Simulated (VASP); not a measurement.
# FeO (Wuestite) (Fm-3m) in VASP: notebook

Runs on FeO (Wuestite). Level: LDA. Tasks: single point.

Program: VASP 6.6.1. These are calculated values, not measurements. Logs are shortened: lines on timing, memory, paths and dates and some standing lists are left out, and cuts for length are marked.

**1. The crystal as given**

Symmetry: Fm-3m, No. 225, cubic system. The conventional cell has a = 4.311 Å, b = 4.311 Å, c = 4.311 Å, α = 90.00°, β = 90.00°, γ = 90.00°. Fe (site symmetry m-3m) has 6 O at 2.16 Å as nearest neighbours. Around O (site symmetry m-3m) lie 6 Fe at 2.16 Å.

**2. Single point, LDA, collinear spin, ferromagnetic start**

Input file INCAR:

```
PREC     = Accurate       # precision mode
ENCUT    = 350            # plane-wave cutoff, eV
EDIFF    = 1E-7           # SCF threshold, eV
ISMEAR   = 0              # smearing method
SIGMA    = 0.05           # smearing width, eV
LREAL    = False          # projectors in reciprocal space
LASPH    = True           # aspherical terms in the spheres
NELM     = 100            # most SCF steps
ALGO     = Normal         # electronic algorithm
ISIF     = 2              # what is computed and relaxed
LWAVE    = False          # write WAVECAR
LCHARG   = False          # write CHGCAR
ISPIN    = 2              # spin polarisation
MAGMOM   = 3 0            # initial moments
LORBIT   = 11             # projections on sites
LMAXMIX  = 4              # l up to which the mixer works
NBANDS   = 18             # bands
ADDGRID  = False
```

Input file KPOINTS:

```
Automatic mesh
0
Gamma
  11 11 11
```

Input file POSCAR:

```
FeO
1.0
    0.0000000000      2.1554000000      2.1554000000
    2.1554000000      0.0000000000      2.1554000000
    2.1554000000      2.1554000000      0.0000000000
Fe O
1 1
Direct
    0.0000000000      0.0000000000      0.0000000000
    0.5000000000      0.5000000000      0.5000000000
```

Potentials or basis: VASP PAW LDA potentials, release 64 (Fe, O).

Run with:

```
> cat potpaw_LDA.64/Fe/POTCAR potpaw_LDA.64/O/POTCAR > POTCAR
> mpirun -np 1 vasp_std > vasp.out
```

OUTCAR:

```text
PREC = Accurate
   ENCUT = 350
   EDIFF = 1E-7
   ISMEAR = 0
   LREAL = False
   LASPH = True
   NELM = 100
   ISIF = 2
   ISPIN = 2
   LORBIT = 11

 Found     56 irreducible k-points:

 Following reciprocal coordinates:
            Coordinates               Weight
  0.000000  0.000000  0.000000      1.000000
  0.090909  0.000000  0.000000      8.000000
  0.181818  0.000000  0.000000      8.000000
  0.272727  0.000000  0.000000      8.000000
  0.363636  0.000000  0.000000      8.000000
  0.454545  0.000000  0.000000      8.000000
   k-points           NKPTS =     56   k-points in BZ     NKDIM =     56   number of bands    NBANDS=     18
   number of dos      NEDOS =    301   number of ions     NIONS =      2
   total plane-waves  NPLWV =   8000
   dimension x,y,z NGX =    20 NGY =   20 NGZ =   20
   dimension x,y,z NGXF=    40 NGYF=   40 NGZF=   40
   ions per type =               1   1
   NGX,Y,Z   is equivalent  to a cutoff of  10.91, 10.91, 10.91 a.u.
   NGXF,Y,Z  is equivalent  to a cutoff of  21.82, 21.82, 21.82 a.u.
 SYSTEM =  unknown system
   PREC   = accura    normal or accurate (medium, high low for compatibility)
   ISTART =      0    job   : 0-new  1-cont  2-samecut
   ICHARG =      2    charge: 1-file 2-atom 10-const
   ISPIN  =      2    spin polarized calculation?
   LNONCOLLINEAR =      F non collinear calculations
   LSORBIT =      F    spin-orbit coupling
   LASPH  =      T    aspherical Exc in radial PAW
   ENCUT  =  350.0 eV  25.72 Ry    5.07 a.u.   4.65  4.65  4.65*2*pi/ulx,y,z
   NELM   =    100;   NELMIN=  2; NELMDL= -5     # of ELM steps
   EDIFF  = 0.1E-06   stopping-criterion for ELM
   LREAL  =      F    real-space projection
   EDIFFG = 0.1E-05   stopping-criterion for IOM
   NSW    =      0    number of steps for IOM
   IBRION =     -1    ionic relax: 0-MD 1-quasi-New 2-CG
   NFREE  =      0    steps in history (QN), initial steepest desc. (CG)
   ISIF   =      2    stress and relaxation
   ISYM   =      2    0-nonsym 1-usesym 2-fastsym
   POTIM  = 0.5000    time-step for ionic-motion
   TEBEG  =    0.0;   TEEND  =   0.0 temperature during run
   PSTRESS=    0.0 pullay stress
   NELECT =      14.0000    total number of electrons
   NUPDOWN=      -1.0000    fix difference up-down
   EMIN   =  10.00;   EMAX   =-10.00  energy-range for DOS
   EFERMI =   0.00;   METHOD = LEGACY
   ISMEAR =     0;   SIGMA  =   0.05  broadening in eV -4-tet -1-fermi 0-gaus
   EFERMI_NEDOS =   21; number of points for ismear=-14 and -15
   IALGO  =     38    algorithm
   IMIX   =      4    mixing-type and parameters
     AMIX     =   0.40;   BMIX     =  1.00
     AMIX_MAG =   1.60;   BMIX_MAG =  1.00
  volume/ion in A,a.u.               =      10.01        67.57
  Fermi-wavevector in a.u.,A,eV,Ry     =   1.452935  2.745650 28.722187  2.111021
  Thomas-Fermi vector in A             =   2.570260
   LORBIT       =     11    0 simple, 1 ext, 2 COOP (PROOUT), +10 PAW based schemes
   GGA     = CA    functional components
   LHFCALC =     F    Hartree Fock is set to
   AEXX    =    0.0000 exact exchange contribution
   IVDW    =     0    specifies the selected vdW correction
   LEPSILON=     F    determine dielectric tensor
   LRPA    =     F    only Hartree local field effects (RPA)
 spin polarized calculation
 Gauss-broadening in eV      SIGMA  =   0.05
  energy-cutoff  :      350.00
  volume of cell :       20.03
 maximum number of plane-waves:       307
   NGX =  9   NGY =  9   NGZ =  9

 number of electron      14.0000007 magnetization       3.9996882

 Free energy of the ion-electron system (eV)
  ---------------------------------------------------
  ext. energy  EPLUGINS =         0.00000000
  ---------------------------------------------------
  free energy    TOTEN  =       -16.45060651 eV

  energy without entropy =      -16.44837629  energy(sigma->0) =      -16.44949140

 E-fermi :   5.8195     XC(G=0): -12.6228

 val. band max:        5.8158513690   @ k =  -0.3636   0.2727   0.0909
 cond. band min:       5.8254029856   @ k =  -0.1818   0.0909   0.0000
 fundamental gap:      0.0095516166
 Fermi energy:         5.8195177751

 spin component 1

 k-point     1 :       0.0000    0.0000    0.0000
  band No.  band energies     occupation
      1     -14.5883      1.00000
      2       2.0549      1.00000
      3       2.0550      1.00000
      4       2.0550      1.00000
      5       2.1972      1.00000
      6       2.1972      1.00000
[... 10 lines left out ...]
     17      26.4189      0.00000
     18      29.5294      0.00000
[... 85 lines left out ...]
 k-point     6 :       0.4545    0.0000    0.0000
  band No.  band energies     occupation
      1     -13.3867      1.00000
      2      -2.8035      1.00000
      3      -0.6425      1.00000
      4      -0.6425      1.00000
      5       3.0229      1.00000
      6       3.0229      1.00000
[... 10 lines left out ...]
     17      29.7306      0.00000
     18      32.2986      0.00000

 [... further k-points ...]

 spin component 2

 k-point     1 :       0.0000    0.0000    0.0000
  band No.  band energies     occupation
      1     -14.0167      1.00000
      2       2.6590      1.00000
      3       2.6590      1.00000
      4       2.6590      1.00000
      5       5.0769      1.00000
      6       5.0769      1.00000
[... 10 lines left out ...]
     17      27.7070      0.00000
     18      30.6756      0.00000
[... 85 lines left out ...]
 k-point     6 :       0.4545    0.0000    0.0000
  band No.  band energies     occupation
      1     -12.8046      1.00000
      2      -2.0356      1.00000
      3       0.7198      1.00000
      4       0.7198      1.00000
      5       6.1846      0.00000
      6       6.1846      0.00000
[... 10 lines left out ...]
     17      30.2657      0.00000
     18      32.9563      0.00000

 [... further k-points ...]

------------------------ aborting loop because EDIFF is reached ----------------------------------------

  FORCE on cell =-STRESS in cart. coord.  units (eV):
  Direction    XX          YY          ZZ          XY          YZ          ZX
  --------------------------------------------------------------------------------------
  -------------------------------------------------------------------------------------
  Total       -3.8085498     -3.8085498     -3.8085498     -0.0000000      0.0000000     -0.0000000
  in kB     -304.6888726   -304.6888726   -304.6888726     -0.0000000      0.0000000     -0.0000000
  external PRESSURE =    -304.6888726 kB  Pullay stress =       0.0000000 kB

 VOLUME and BASIS-vectors are now :
 -----------------------------------------------------------------------------
  energy-cutoff  :      350.00
  volume of cell :       20.03
      direct lattice vectors                 reciprocal lattice vectors
     0.000000000  2.155400000  2.155400000    -0.231975503  0.231975503  0.231975503
     2.155400000  0.000000000  2.155400000     0.231975503 -0.231975503  0.231975503
     2.155400000  2.155400000  0.000000000     0.231975503  0.231975503 -0.231975503

 POSITION                                       TOTAL-FORCE (eV/Angst)
 -----------------------------------------------------------------------------------
      0.00000      0.00000      0.00000         0.000000      0.000000      0.000000
      2.15540      2.15540      2.15540        -0.000000     -0.000000     -0.000000
 -----------------------------------------------------------------------------------
    total drift:                                0.000000      0.000000      0.000000

  FREE ENERGIE OF THE ION-ELECTRON SYSTEM (eV)
  ---------------------------------------------------
  free  energy   TOTEN  =       -16.4506065092 eV

  energy  without entropy=      -16.4483762919  energy(sigma->0) =      -16.44949140

 total charge

# of ion       s       p       d       tot
------------------------------------------
    1        0.293   0.364   6.097   6.754
    2        1.595   3.446   0.000   5.041
--------------------------------------------------
tot          1.888   3.811   6.097  11.795

 magnetization (x)

# of ion       s       p       d       tot
------------------------------------------
    1        0.025   0.021   3.532   3.578
    2        0.031   0.288   0.000   0.319
--------------------------------------------------
tot          0.055   0.309   3.532   3.897
```

Wall time 22 s (1 thread of Intel Xeon Platinum 8375C at 2.90GHz (Ice Lake), shared host); peak memory 0.13 GiB.

The run converged, but a check on its numbers failed (symmetry, net force, bounds or a known fault of this set-up), so they aren't taken as properties of the crystal.

Caveat: the cutoff lies under the usual one of these potentials, so the numbers hold a large basis-set error; the pressure on the cell as given is tens of GPa; a cell with one magnetic atom can't hold antiferromagnetic order, which such compounds often take; semilocal functionals often make such compounds metallic where correlation or magnetic order opens a gap, which also shifts bond lengths.

**3. Single point, LDA, collinear spin, ferromagnetic start**

INCAR, as its differences from that of step 2:

```diff
@@ -1,3 +1,3 @@
 PREC     = Accurate       # precision mode
-ENCUT    = 350            # plane-wave cutoff, eV
+ENCUT    = 400            # plane-wave cutoff, eV
 EDIFF    = 1E-7           # SCF threshold, eV
```

KPOINTS is that of step 2.

POSCAR is that of step 2.

Potentials or basis: VASP PAW LDA potentials, release 64 (Fe, O).

Run with:

```
> cat potpaw_LDA.64/Fe/POTCAR potpaw_LDA.64/O/POTCAR > POTCAR
> mpirun -np 1 vasp_std > vasp.out
```

Wall time 23 s (1 thread of Intel Xeon Platinum 8375C at 2.90GHz (Ice Lake), shared host); peak memory 0.13 GiB.

The run converged, but some of its settings lie outside the range that counts as converged, so its numbers aren't taken as properties of the crystal.

Results:

| Quantity | Value |
| --- | --- |
| Free energy | -16.4182 eV |
| Band gap on the k mesh | none (metal or under the smearing width) |
| Net moment | 4.00 μB per cell |
| Site moments | Fe +3.58; O +0.32 μB |
| Valence electrons inside the program's atomic spheres | Fe 6.76; O 4.99 |

Caveat: the cutoff is under 1.25 times the usual one of these potentials, so pressure, stress and relaxed cells hold a basis-set (Pulay) error; a cell with one magnetic atom can't hold antiferromagnetic order, which such compounds often take; semilocal functionals often make such compounds metallic where correlation or magnetic order opens a gap, which also shifts bond lengths.

**4. Single point, LDA, collinear spin, ferromagnetic start**

INCAR, as its differences from that of step 3:

```diff
@@ -1,3 +1,3 @@
 PREC     = Accurate       # precision mode
-ENCUT    = 400            # plane-wave cutoff, eV
+ENCUT    = 450            # plane-wave cutoff, eV
 EDIFF    = 1E-7           # SCF threshold, eV
```

KPOINTS is that of step 3.

POSCAR is that of step 3.

Potentials or basis: VASP PAW LDA potentials, release 64 (Fe, O).

Run with:

```
> cat potpaw_LDA.64/Fe/POTCAR potpaw_LDA.64/O/POTCAR > POTCAR
> mpirun -np 1 vasp_std > vasp.out
```

OUTCAR:

```text
PREC = Accurate
   ENCUT = 450
   EDIFF = 1E-7
   ISMEAR = 0
   LREAL = False
   LASPH = True
   NELM = 100
   ISIF = 2
   ISPIN = 2
   LORBIT = 11

 Found     56 irreducible k-points:

 Following reciprocal coordinates:
            Coordinates               Weight
  0.000000  0.000000  0.000000      1.000000
  0.090909  0.000000  0.000000      8.000000
  0.181818  0.000000  0.000000      8.000000
  0.272727  0.000000  0.000000      8.000000
  0.363636  0.000000  0.000000      8.000000
  0.454545  0.000000  0.000000      8.000000
[... 343 lines left out ...]
  external PRESSURE =    -165.6099010 kB  Pullay stress =       0.0000000 kB

 VOLUME and BASIS-vectors are now :
 -----------------------------------------------------------------------------
  energy-cutoff  :      450.00
  volume of cell :       20.03
      direct lattice vectors                 reciprocal lattice vectors
     0.000000000  2.155400000  2.155400000    -0.231975503  0.231975503  0.231975503
     2.155400000  0.000000000  2.155400000     0.231975503 -0.231975503  0.231975503
     2.155400000  2.155400000  0.000000000     0.231975503  0.231975503 -0.231975503

 POSITION                                       TOTAL-FORCE (eV/Angst)
 -----------------------------------------------------------------------------------
      0.00000      0.00000      0.00000         0.000000     -0.000000     -0.000000
      2.15540      2.15540      2.15540        -0.000000      0.000000      0.000000
 -----------------------------------------------------------------------------------
    total drift:                                0.000000     -0.000000      0.000000

  FREE ENERGIE OF THE ION-ELECTRON SYSTEM (eV)
  ---------------------------------------------------
  free  energy   TOTEN  =       -16.4053961107 eV

  energy  without entropy=      -16.4031787446  energy(sigma->0) =      -16.40428743

 total charge

# of ion       s       p       d       tot
------------------------------------------
    1        0.293   0.364   6.107   6.764
    2        1.553   3.412   0.000   4.965
--------------------------------------------------
tot          1.846   3.776   6.107  11.729

 magnetization (x)

# of ion       s       p       d       tot
------------------------------------------
    1        0.024   0.021   3.530   3.576
    2        0.030   0.288   0.000   0.319
--------------------------------------------------
tot          0.055   0.310   3.530   3.895
```

stdout:

```text
POSCAR found type information on POSCAR FeO
 POSCAR found :  2 types and       2 ions
 scaLAPACK will be used
 LDA part: xc-table for (Slater(with rela. corr.)+CA(PZ))
 , standard interpolation
 POSCAR, INCAR and KPOINTS ok, starting setup
 FFT: planning ... GRIDC
 FFT: planning ... GRID_SOFT
 FFT: planning ... GRID
 WAVECAR not read
 entering main loop
```

Run time: 30 s. Hardware: 1 thread of Intel Xeon Platinum 8375C at 2.90GHz (Ice Lake), shared host; peak memory 0.14 GiB.

The run converged, but some of its settings lie outside the range that counts as converged, so its numbers aren't taken as properties of the crystal.

What came out:

- Free energy: -16.4054 eV
- Band gap on the k mesh: none (metal or under the smearing width)
- Net moment: 4.00 μB per cell
- Site moments: Fe +3.58; O +0.32 μB
- Valence electrons inside the program's atomic spheres: Fe 6.76; O 4.96

Caveat: the cutoff is under 1.25 times the usual one of these potentials, so pressure, stress and relaxed cells hold a basis-set (Pulay) error; a cell with one magnetic atom can't hold antiferromagnetic order, which such compounds often take; semilocal functionals often make such compounds metallic where correlation or magnetic order opens a gap, which also shifts bond lengths.
